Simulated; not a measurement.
Crystal: Hf2H2Pd.

```
Hf Pd H
1.0
    -1.62045    1.62045    6.03092
     1.62045   -1.62045    6.03092
     1.62045    1.62045   -6.03092
Hf Pd H
2 1 2
Direct
  0.35863 0.35863 0.00000
  0.64136 0.64136 0.00000
  0.00000 0.00000 0.00000
  0.25000 0.75000 0.50000
  0.75000 0.25000 0.50000
```

The cell comes from a database or a generator and needn't be the stable form of this composition.

Base run:

- Program: an electronic-structure code
- Functional: r2SCAN
- Potentials or basis: built-in PAW
- Cutoff: 500 eV (not typed: the program's choice for these potentials)
- k mesh: 11 × 11 × 11
- Occupations: fermi-dirac, width 0.05 eV
- Spin: no spin polarisation

Its results: band gap on the k mesh none (metal or under the smearing width); pressure -2.0 GPa; largest force 0.106 eV/Å.

Task: The run is repeated on the same cell with these changes: hubbard terms from none to Hf d U = 5 eV, Pd d U = 5 eV; hubbard projectors from none to ortho-atomic (the default). What comes out?

Result: Band gap on the k mesh none (metal or under the smearing width); pressure 5.8 GPa; largest force 0.354 eV/Å.

Caveats: spin-orbit coupling is left out, which moves the levels of the heavy elements; the PAW data sets come from PBE, with cores solved anew for the run's functional, which leaves a small shift of forces and pressure; U without spin polarisation on a metal has little footing (some runs); the U is typed as a test and isn't derived for this compound (some runs).

Wall time of the runs with 5 atoms in the input: r2SCAN band structure, 45 s on 2 threads of Arm Neoverse V1; r2SCAN+U band structure, 82 s on 2 threads of Arm Neoverse N1. Launch command: `dft run input.yaml --threads 2 --pin off --max-ram 5632MiB --backend cpu --events-out ev --progress --plain --runs-dir out`. The times give a sense of scale, and aren't a controlled comparison. The hosts were shared with other jobs. The program was a development build.
